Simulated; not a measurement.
# Hf2NbN3: the cost of one run

Method: DFT PBEsol, scalar-relativistic, plane waves, PAW.

2 further runs of the same task are left out: 2 set aside as unsound or not needed.

### Step 1. The starting structure

Symmetry: Fm-3m, No. 225, cubic system. The conventional cell has a = 4.502 Å, b = 4.502 Å, c = 4.502 Å, α = 90.00°, β = 90.00°, γ = 90.00°. Around Hf (site symmetry m-3m) lie 6 N at 2.25 Å. N (site symmetry m-3m) is surrounded by 6 Hf at 2.25 Å.

Coordinates:

```
CELL_PARAMETERS angstrom
0.00000 2.25087 2.25087
2.25087 0.00000 2.25087
2.25087 2.25087 0.00000
ATOMIC_POSITIONS crystal
Hf 0.00000 0.00000 0.00000
N 0.50000 0.50000 0.50000
```

It is the result of an earlier relaxation at this level (volume 11.40 Å³/atom; gap on the mesh: none (metal)).

### Step 2. Building the 2/1 superlattice along [111]

m/n counts planes of the exchanged element. Cell and atoms relax; the formation energy counts from both relaxed end members (-7990.1248 eV an atom, and -2438.1236 eV an atom for NbN).

The cell holds 2 Hf, 3 N, 1 Nb: a = 3.155 Å, b = 3.155 Å, c = 7.727 Å, α = 90.00°, β = 90.00°, γ = 120.00°.

### Step 3. The relaxation run

input.yaml reads:

```yaml
crystal:
  lattice:
    - [3.1545988779, 0.0, 0.0]
    - [-1.577299439, 2.731962767, 0.0]
    - [0.0, 0.0, 7.7271575941]
  atoms:
    - { symbol: Hf, position: [0.0, 0.0, 0.0] }
    - { symbol: "N", position: [0.0, 0.0, 0.5] }
    - { symbol: Hf, position: [0.3333333333, 0.6666666667, 0.3333333333] }
    - { symbol: "N", position: [0.6666666667, 0.3333333333, 0.1666666667] }
    - { symbol: Nb, position: [0.6666666667, 0.3333333333, 0.6666666667] }
    - { symbol: "N", position: [0.3333333333, 0.6666666667, 0.8333333333] }
basis:
  ecutwfc: 420
kpoints:
  mp_grid: { grid: [12, 12, 6] }
hamiltonian:
  xc: pbesol
scf:
  occupations: { method: gaussian, width: 0.1 }
output:
  forces: true
  stress: true
  eigenvalues: true
  populations: true
relax:
  adjacent_minimum: "off"
  f_tol: 0.01
  max_steps: 45
  cell: { stress_tol: 0.05 }
```

Started as:

```
$ dft run input.yaml --threads 2 --pin off --max-ram 5120MiB --backend cpu --events-out ev --progress --plain --runs-dir out
```

**Question.** How long does this run take on 2 threads of Arm Neoverse V1, shared host, and how much memory does it need?

About 66 s, with a peak of 0.56 GiB.
